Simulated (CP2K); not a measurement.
**Sn2Pt under changes of volume**

One of the cells (22.102 Å³/atom); the others are scaled copies at fixed shape and fractional positions:

```
CELL_PARAMETERS angstrom
4.54316 0.00000 0.00000
2.27158 3.93449 0.00000
2.27158 1.31150 3.70948
ATOMIC_POSITIONS crystal
Pt 0.00000 0.00000 0.00000
Sn 0.75000 0.75000 0.75000
Sn 0.25000 0.25000 0.25000
```

| Item | Value |
| --- | --- |
| Program | CP2K 2026.2 |
| Functional | PBEsol |
| Potentials or basis | POTENTIAL_UZH Pt GTH-PBE-q18, Sn GTH-PBE-q4; TZVP-MOLOPT-PBE-GTH basis |
| Density cutoff | 6123 eV |
| k mesh | 7 × 7 × 7 |
| Occupations | fermi-dirac, width 0.1 eV |
| Spin | no spin polarisation |

```tsv
volume (Å³/atom)	energy over the lowest point (meV/atom)	pressure (GPa)
20.776	110.13	15.3
21.218	72.62	11.9
21.660	43.73	8.9
22.102	22.83	6.2
22.544	9.05	3.8
22.986	?	?
23.428	0.00	-0.3
```

Problem. What does the run at 22.986 Å³/atom give?

Solution. Energy over the lowest point 1.66 meV/atom; pressure 1.6 GPa.

Worked out: A Birch-Murnaghan fit of order 3 (a polynomial in V^(-2/3)) to the other rows has its minimum at 23.34 Å³/atom with B0 = V·E''(V) = 102 GPa and B' = 4.4. It gives 1.62 meV/atom at 22.986 Å³/atom, against the run's 1.66, and -dE/dV = 1.6 GPa, against 1.6.

Energies are extrapolated to zero smearing.

Caveats: the potentials were made for another functional, which shifts forces and pressure; the basis of atomic orbitals isn't converged, which shifts pressures, moduli and gaps.

Timing: 7 timed runs behind this (PBEsol single point; inputs of 3 atoms) needed 56 to 70 s of wall time each (median 59 s), on one thread of Intel Xeon Platinum 8259CL (Skylake/Cascade Lake). Launch command: `OMP_NUM_THREADS=1 cp2k.psmp -i sn2pt_eos.inp -o sn2pt_eos.out`. The hosts were shared with other jobs.
